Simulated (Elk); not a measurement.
**Density of states of NiS**

```cif
data_structure
_symmetry_space_group_name_H-M 'P6_3/mmc'
_symmetry_Int_Tables_number 194
_cell_length_a 3.4387
_cell_length_b 3.4387
_cell_length_c 5.1816
_cell_angle_alpha 90.000
_cell_angle_beta 90.000
_cell_angle_gamma 120.000
_cell_volume 53.06
loop_
_atom_site_label
_atom_site_type_symbol
_atom_site_symmetry_multiplicity
_atom_site_Wyckoff_symbol
_atom_site_fract_x
_atom_site_fract_y
_atom_site_fract_z
_atom_site_occupancy
Ni1 Ni 2 a 0.00000 0.00000 0.50000 1
S1 S 2 d 0.33333 0.66667 0.75000 1
```

The runs use the primitive cell with vectors (3.439, 0.000, 0.000), (-1.719, 2.978, 0.000), (0.000, 0.000, 5.182) Å, to which the k mesh refers.

The cell is the one relaxed in the Materials Project (mp-594), not relaxed further here; entries there can be hypothetical.

Spin polarisation is left out, and whether a magnetic state lies lower isn't shown here.

The calculation used DFT, PBE, all-electron APW+lo, Dirac cores, scalar-relativistic bands (Elk 11.2.3 with local patches).

The runs use a Γ-centred 11×11×7 k mesh, Fermi–Dirac smearing of 0.0272 eV, R·Kmax = 8 on the mean sphere radius, lmax = 10, no spin polarisation; Elk's stock basis has no local orbital for empty d or f shells, so empty levels can lie too high; no run of a second program bears this one out, and levels, gaps and moments can depend on Elk's basis and start.

Which of the resolved shells contributes most within 0.3 eV of the Fermi level?

Ni d, with 61 % of all states there; S p follows with 20 %.

Where is the centre of the filled Ni d states between -15 eV and the top of the filled states?

-2.19 eV from the Fermi level.

Tabulate the density of states.

States per eV and cell, averaged over 0.6 eV, from -7.8 to 6.4 eV, with energies (bin centres) from the Fermi level; empty bins are left out. The partial columns, the largest 4 alone, are parts inside the muffin-tin spheres by angular momentum, or the part between the spheres (interstitial), summed over atoms of an element.
```json
{"E (eV)": "-7.6", "total": "0.94", "Ni d": "0.06", "interstitial": "0.44", "S p": "0.29", "Ni s": "0.12"}
{"E (eV)": "-7.1", "total": "2.29", "Ni d": "0.17", "interstitial": "1.06", "S p": "0.74", "Ni s": "0.21"}
{"E (eV)": "-6.5", "total": "1.92", "Ni d": "0.20", "interstitial": "0.85", "S p": "0.63", "Ni s": "0.12"}
{"E (eV)": "-5.9", "total": "1.63", "Ni d": "0.22", "interstitial": "0.68", "S p": "0.55", "Ni s": "0.07"}
{"E (eV)": "-5.3", "total": "2.61", "Ni d": "0.54", "interstitial": "0.97", "S p": "0.89", "Ni s": "0.06"}
{"E (eV)": "-4.8", "total": "4.87", "Ni d": "1.42", "interstitial": "1.57", "S p": "1.62", "Ni s": "0.05"}
{"E (eV)": "-4.2", "total": "4.77", "Ni d": "1.66", "interstitial": "1.40", "S p": "1.50", "Ni s": "0.02"}
{"E (eV)": "-3.6", "total": "1.47", "Ni d": "0.69", "interstitial": "0.37", "S p": "0.35", "Ni s": "0.00"}
{"E (eV)": "-3.0", "total": "1.53", "Ni d": "1.14", "interstitial": "0.25", "S p": "0.10", "Ni s": "0.00"}
{"E (eV)": "-2.4", "total": "3.58", "Ni d": "3.01", "interstitial": "0.43", "S p": "0.07", "Ni s": "0.01"}
{"E (eV)": "-1.9", "total": "9.80", "Ni d": "8.66", "interstitial": "0.79", "S p": "0.18", "Ni s": "0.04"}
{"E (eV)": "-1.3", "total": "6.95", "Ni d": "5.82", "interstitial": "0.54", "S p": "0.40", "Ni s": "0.05"}
{"E (eV)": "-0.7", "total": "3.92", "Ni d": "2.95", "interstitial": "0.36", "S p": "0.41", "Ni s": "0.03"}
{"E (eV)": "-0.1", "total": "2.94", "Ni d": "1.91", "interstitial": "0.35", "S p": "0.49", "Ni s": "0.02"}
{"E (eV)": "0.5", "total": "3.12", "Ni d": "1.76", "interstitial": "0.45", "S p": "0.74", "Ni s": "0.03"}
{"E (eV)": "1.0", "total": "2.70", "Ni d": "1.38", "interstitial": "0.42", "S p": "0.80", "Ni s": "0.02"}
{"E (eV)": "1.6", "total": "0.30", "Ni d": "0.15", "interstitial": "0.05", "S p": "0.10", "Ni s": "0.00"}
{"E (eV)": "3.3", "total": "0.20", "Ni d": "0.01", "interstitial": "0.09", "S p": "0.01", "Ni s": "0.05"}
{"E (eV)": "3.9", "total": "0.80", "Ni d": "0.05", "interstitial": "0.35", "S p": "0.06", "Ni s": "0.18"}
{"E (eV)": "4.5", "total": "1.34", "Ni d": "0.09", "interstitial": "0.61", "S p": "0.12", "Ni s": "0.26"}
{"E (eV)": "5.1", "total": "2.08", "Ni d": "0.18", "interstitial": "0.97", "S p": "0.20", "Ni s": "0.33"}
{"E (eV)": "5.7", "total": "1.97", "Ni d": "0.15", "interstitial": "0.87", "S p": "0.22", "Ni s": "0.31"}
{"E (eV)": "6.2", "total": "1.08", "Ni d": "0.08", "interstitial": "0.52", "S p": "0.11", "Ni s": "0.11"}
```

Cost: the Elk run behind this (4 atoms in its input) took 2.8 min (wall time) on one thread (processor not recorded).
